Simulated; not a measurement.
**Cancellation of cutoff errors in Al2O3**

Computed with DFT PBEsol, scalar-relativistic, plane waves, PAW.

```
CELL_PARAMETERS angstrom
4.83556 -2.75217 0.00000
4.83556 2.75217 0.00000
0.00000 0.00000 4.92453
ATOMIC_POSITIONS crystal
Al 0.99233 0.67136 0.93177
Al 0.32864 0.00767 0.93177
Al 0.67136 0.99233 0.43177
Al 0.00767 0.32864 0.43177
O 0.78090 0.21910 0.48915
O 0.89894 0.65884 0.58752
O 0.34116 0.10106 0.58752
O 0.65884 0.89894 0.08752
O 0.10106 0.34116 0.08752
O 0.21910 0.78090 0.98915
```

* Γ-centred k-mesh: 6×6×6
* occupation rule: Gaussian smearing, 0.02 eV
* spin treatment: unpolarised

A second cell has all atoms moved and the lattice slightly strained:

```yaml
crystal:
  lattice:
    - [4.82634, -2.74408, 0.03625]
    - [4.83747, 2.76363, -0.01404]
    - [0.01131, -0.04499, 4.86426]
  atoms:
    - { symbol: Al, position: [0.97097, 0.68681, 0.91451] }
    - { symbol: Al, position: [0.35706, 0.99148, 0.92576] }
    - { symbol: Al, position: [0.65012, 0.00481, 0.44708] }
    - { symbol: Al, position: [0.98792, 0.33707, 0.44295] }
    - { symbol: O, position: [0.79401, 0.20750, 0.48816] }
    - { symbol: O, position: [0.91663, 0.65360, 0.56479] }
    - { symbol: O, position: [0.34736, 0.11275, 0.56212] }
    - { symbol: O, position: [0.64713, 0.91555, 0.07605] }
    - { symbol: O, position: [0.11134, 0.32050, 0.08580] }
    - { symbol: O, position: [0.22305, 0.78825, 0.99677] }
```

It ran on a 6×6×6 mesh. Both were run at several values of the cutoff; energies per atom at zero smearing, errors against the largest value (600 eV), which isn't proved converged itself.

```tsv
cutoff	error, first cell (meV)	error, second cell (meV)
200 eV	4151.34	4120.71
250 eV	1173.61	1173.26
300 eV	288.25	291.05
350 eV	57.80	58.85
420 eV	3.75	3.74
```

Q: At the largest value the second cell lies 202.86 meV/atom above the first. What is the error of that difference at each value, and where does each quantity come within 1 meV/atom?

A: The error of the difference is the second cell's error less the first's:
```
cutoff difference (meV) its error (meV)
200 eV            172.22           -30.64
250 eV            202.51            -0.35
300 eV            205.65             2.79
350 eV            203.91             1.05
420 eV            202.85            -0.01
```

No value below the largest brings the first cell's total energy within 1 meV/atom, while the difference is there from 420 eV on. Most of the error cancels, by a factor of about 136 in the median. A missing short wave mostly misdescribes the region near each nucleus, which both cells share; what doesn't cancel comes largely from the change of volume and bonding.

This form isn't the usual stable structure of the compound.

Cost: 12 runs of about 11 core-minutes in all, on Arm Neoverse N1 (shared hosts).